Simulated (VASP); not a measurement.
# Transport in the constant relaxation-time approximation: too few bands on the transport mesh

Each of these inputs has this fault, where another one for the same material works. The last column compares the two results.

| Material | Functional | What happens |
|---|---|---|
| NiSi₂, Fm-3m (no. 225) | PBE | Seebeck coefficient at 300 K 359.1 in place of -5.1 uV/K; conductivity at 300 K 265.6 in place of 6.16e6 S/m |
| Sb, R-3m (no. 166) | LDA | Seebeck coefficient at 300 K 321.5 in place of 72.2 uV/K; conductivity at 300 K 3.053e4 in place of 2.83e5 S/m |
| MnO, Fm-3m (no. 225) | PBE | Seebeck coefficient at 300 K 18.8 in place of 12.0 uV/K |
| FeO, Fm-3m (no. 225) | PBEsol | Seebeck coefficient at 300 K off by up to 197.3 uV/K; conductivity at 300 K off by up to 97 % |
| Bi, R-3m (no. 166) | PBEsol | Seebeck coefficient at 300 K 279.9 in place of 194.9 uV/K; conductivity at 300 K 2.97e5 in place of 4.24e5 S/m |
| CoO, Fm-3m (no. 225) | LDA | conductivity at 300 K 1.22e6 in place of 3.33e6 S/m; Seebeck coefficient at 300 K -6.7 in place of 22.7 uV/K |

The input for NiSi₂ that works:

INCAR:
```
SYSTEM = Si2Ni
PREC = Accurate ; ENCUT = 440
EDIFF = 1E-8 ; LREAL = .False.
LASPH = .True. ; LWAVE = .False.
LCHARG = .False. ; ALGO = Normal
NELM = 100 ; ISMEAR = 1
SIGMA = 0.1 ; GGA = PE
ISPIN = 2 ; MAGMOM = 1 0 0
LMAXMIX = 4 ; ELPH_MODE = TRANSPORT
ELPH_SCATTERING_APPROX = CRTA ; TRANSPORT_RELAXATION_TIME = 1E-14
ELPH_ISMEAR = -24 ; ELPH_SELFEN_TEMPS = 200 300 400 600 800
ELPH_SELFEN_CARRIER_DEN = 0.0 ; TRANSPORT_NEDOS = 501
KPAR = 4 ; ELPH_FERMI_NEDOS = 501
ELPH_NBANDS = 20
```

KPOINTS:
```
Automatic mesh
0
Gamma
  12 12 12
  0 0 0
```

KPOINTS_ELPH:
```
Automatic mesh
0
Gamma
  21 21 21
  0 0 0
```

POSCAR:
```
Si2Ni
1.0
    0.0000000000      2.7030000000      2.7030000000
    2.7030000000      0.0000000000      2.7030000000
    2.7030000000      2.7030000000      0.0000000000
Ni Si
1 2
Direct
    0.0000000000      0.0000000000      0.0000000000
    0.7500000000      0.7500000000      0.7500000000
    0.2500000000      0.2500000000      0.2500000000
```

Commands:
```
cat potpaw_PBE.64/Ni/POTCAR potpaw_PBE.64/Si/POTCAR > POTCAR
mpirun -np 4 vasp_std > vasp.out
```

Changes against the working input:
```
- ELPH_NBANDS = 20
+ ELPH_NBANDS = 9
```

The working inputs serve as the yardstick here. Their own meshes and cutoffs needn't be converged.

Run times: 18 timed runs behind this (inputs of 2 to 3 atoms) needed 33 s to 2.3 h of wall time each (median 95 s), on 4 MPI ranks of various AMD EPYC and Intel Xeon processors. For example: PBE relaxation (2 runs, 2 to 3 atoms), 26 to 31 min each; LDA relaxation (2 runs, 2 atoms), 36 to 53 min each; PBEsol relaxation (2 runs, 2 atoms), 46 min to 2.3 h each. This isn't a like-for-like benchmark. The hosts were shared, so the times are rough.
